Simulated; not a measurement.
Relaxing Ge2Mo

These are results of DFT PBE, scalar-relativistic, plane waves, PAW, not measurements.

The start is a database structure of Ge2Mo, space group Pnma (No. 62).

Input of the last, converged step (default PAW datasets):

```yaml
crystal:
  lattice:
    - [6.343, 0.0, 0.0]
    - [0.0, 3.451, 0.0]
    - [0.0, 0.0, 8.582]
  atoms:
    - { symbol: Ge, position: [0.865, 0.25, 0.0407] }
    - { symbol: Ge, position: [0.635, 0.75, 0.5407] }
    - { symbol: Ge, position: [0.365, 0.25, 0.4593] }
    - { symbol: Ge, position: [0.135, 0.75, 0.9593] }
    - { symbol: Ge, position: [0.9369, 0.25, 0.6319] }
    - { symbol: Ge, position: [0.5631, 0.75, 0.1319] }
    - { symbol: Ge, position: [0.4369, 0.25, 0.8681] }
    - { symbol: Ge, position: [0.0631, 0.75, 0.3681] }
    - { symbol: Mo, position: [0.2498, 0.25, 0.1716] }
    - { symbol: Mo, position: [0.2502, 0.75, 0.6716] }
    - { symbol: Mo, position: [0.7498, 0.25, 0.3284] }
    - { symbol: Mo, position: [0.7502, 0.75, 0.8284] }
basis:
  ecutwfc: 420
kpoints:
  mp_grid: { grid: [6, 12, 6] }
hamiltonian:
  xc: pbe
scf:
  occupations: { method: gaussian, width: 0.1 }
output:
  forces: true
  stress: true
  eigenvalues: true
  write_density: true
  write_potential: true
  elf: true
  volumetric_format: npy
relax:
  adjacent_minimum: "off"
  f_tol: 0.01
  max_steps: 80
  cell: { stress_tol: 0.05 }
```

Launched as:

```bash
dft run input.yaml --threads 1 --pin off --max-ram 2560MiB --backend cpu --events-out ev --progress --plain --runs-dir out
```

It took 7.1 min on 1 thread of Intel(R) Xeon(R) 6975P-C (Granite Rapids), on a shared host, peak memory 1.6 GiB.

End of the output:

```
SCF converged after 6 iterations
Free energy (F): -54185.885655 eV
Harris-Foulkes:  -54185.885655 eV  (|F-HF|=7.28e-12)
Internal energy: -54185.878380 eV  (E = F + TS)
E sigma→0 (E₀):  -54185.882018 eV
Entropy (-TS):   -0.007275 eV (-0.606 meV/atom)
Fermi energy:    15.606817 eV
--- Per-component energies (eV) ---
  E_band       = -902.740789
  E_kinetic    = 2666.209837
  E_local      = -19561.550593  (includes V_loc(G=0)·N_el)
  E_nonlocal   = 3925.280274
  E_hartree    = 8296.866971
  E_xc         = -1344.546254
  E_vxc        = -1441.751080  (∫ρ·V_xc dr)
  E_paw        = -28968.182975  (= ΣΔE_a)
  E_vpaw       = -3084.665941  (= ΣTr[D̂ρ^β])
  E_aug_tail   = 0.002604  (compensation charges beyond the density's cutoff)
  E_ewald      = -19199.958245
  E_smearing   = -0.007275  (= −TS)
  E_closure    =  0.000000  (closes the sum)
  Σ components = -54185.885655   (vs F -54185.885655, Δ=0.00e0)
--- Forces (eV/Å), atoms counted from 1 ---
  atom   1  Ge     0.00044327     0.00000000     0.00324975
  atom   2  Ge    -0.00044327     0.00000000     0.00324975
  atom   3  Ge     0.00044327     0.00000000    -0.00324975
  atom   4  Ge    -0.00044327     0.00000000    -0.00324975
  atom   5  Ge    -0.00031642     0.00000000     0.00034752
  atom   6  Ge     0.00031642     0.00000000     0.00034752
  atom   7  Ge    -0.00031642     0.00000000    -0.00034752
  atom   8  Ge     0.00031642     0.00000000    -0.00034752
  atom   9  Mo    -0.00027245     0.00000000     0.00224359
  atom  10  Mo     0.00027245     0.00000000     0.00224359
  atom  11  Mo    -0.00027245     0.00000000    -0.00224359
  atom  12  Mo     0.00027245     0.00000000    -0.00224359
  max |Σ_I F_I| component: 2.60e-18 eV/Å
--- Stress (GPa, compression-positive) ---
       -0.004864       0.000000       0.000000
        0.000000       0.006568       0.000000
        0.000000       0.000000      -0.001847
  P = ⅓ Tr σ =  0.0000 GPa ( 0.000 kbar)
--- Relaxed structure (5 steps of the walk, 5 accepted, 1 SCFs on fresh bases) ---
  F+E_penalty+E_count = -54185.88565534 eV   max|allowed force component| = 3.250e-3 eV/Å   (the final SCF, on the basis selected at the relaxed cell)
  cell:  # Å, volume = 192.2761 Å³
    - [6.401056, 0.0, 0.0]
    - [0.0, 3.477399, 0.0]
    - [0.0, 0.0, 8.638116]
  atoms:
    - { symbol: Ge, position: [0.864010, 0.250000, 0.040924] }
    - { symbol: Ge, position: [0.635990, 0.750000, 0.540924] }
    - { symbol: Ge, position: [0.364010, 0.250000, 0.459076] }
    - { symbol: Ge, position: [0.135990, 0.750000, 0.959076] }
    - { symbol: Ge, position: [0.938764, 0.250000, 0.632745] }
    - { symbol: Ge, position: [0.561236, 0.750000, 0.132745] }
    - { symbol: Ge, position: [0.438764, 0.250000, 0.867255] }
    - { symbol: Ge, position: [0.061236, 0.750000, 0.367255] }
    - { symbol: Mo, position: [0.249428, 0.250000, 0.171095] }
    - { symbol: Mo, position: [0.250572, 0.750000, 0.671095] }
    - { symbol: Mo, position: [0.749428, 0.250000, 0.328905] }
    - { symbol: Mo, position: [0.750572, 0.750000, 0.828905] }
```

Absolute energies hang on the potentials; compare differences alone.

The result has space group Pnma (No. 62). Ge on Wyckoff site c (4 atoms of the primitive cell) is coordinated by 2 Ge at 2.56 Å, 4 Mo at 2.59–2.71 Å and 2 Ge at 2.72 Å; Ge on Wyckoff site c (4 atoms of the primitive cell) is coordinated by 4 Mo at 2.67–2.71 Å, 2 Ge at 2.72 Å, 1 Mo at 2.89 Å and 3 Ge at 2.98–3.11 Å (next Ge at 3.48 Å); Mo has 8 Ge at 2.59–2.71 Å and 1 Ge at 2.89 Å.

Against the elements it lies at -0.16 eV/atom. Energies over the elements count from the elements' standard structures at the same level, with no empirical corrections.

The k mesh leaves about 4 meV/atom of noise in metals.

Symmetry constrained the relaxation, so the result can be a saddle point.